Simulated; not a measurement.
EuGe3Pt:

```
Pt Eu Ge
1.0
    -2.23165    2.23165    5.03125
     2.23165   -2.23165    5.03125
     2.23165    2.23165   -5.03125
Pt Eu Ge
1 1 3
Direct
  0.64751 0.64751 0.00000
  0.00000 0.00000 0.00000
  0.25688 0.75688 0.50000
  0.75688 0.25688 0.50000
  0.40450 0.40450 0.00000
```

Base run:

```yaml
Program: an electronic-structure code
Functional: RPBE
Potentials_or_basis: built-in PAW
Cutoff: "420 eV (not typed: the program's choice for these potentials)"
k_mesh: 8 × 8 × 8
Occupations: fermi-dirac, width 0.05 eV
Spin: collinear spin, ferromagnetic start
Starting_moments: "[0.0, 7.0, 0.0, 0.0, 0.0] μB"
```

Its results: band gap on the k mesh none (metal or under the smearing width); pressure 5.0 GPa; net moment 6.78 μB per cell; site moments Pt -0.02; Eu +6.75; Ge -0.02, -0.01 μB; largest force 0.194 eV/Å.

The run is repeated on the same cell with these changes: functional from RPBE to revPBE. What comes out?

Band gap on the k mesh none (metal or under the smearing width); pressure 4.3 GPa; net moment 6.78 μB per cell; site moments Pt -0.02; Eu +6.74; Ge -0.02, -0.01 μB; largest force 0.186 eV/Å.

Caveats: spin-orbit coupling is left out, which moves the levels of the heavy elements; without U or exact exchange the f levels are misplaced, which can close gaps and shift moments and volumes; the PAW data sets come from PBE, with cores solved anew for the run's functional, which leaves a small shift of forces and pressure.

Wall time of the runs with 5 atoms in the input: RPBE band structure, 1.7 min; revPBE band structure, 1.7 min. They ran on 2 threads of Intel Xeon Platinum 8175M (Skylake/Cascade Lake). Launch command: `dft run input.yaml --threads 2 --pin off --max-ram 5632MiB --backend cpu --events-out ev --progress --plain --runs-dir out`. The times give a sense of scale, and aren't a controlled comparison. The hosts were shared, and the program was a development build.
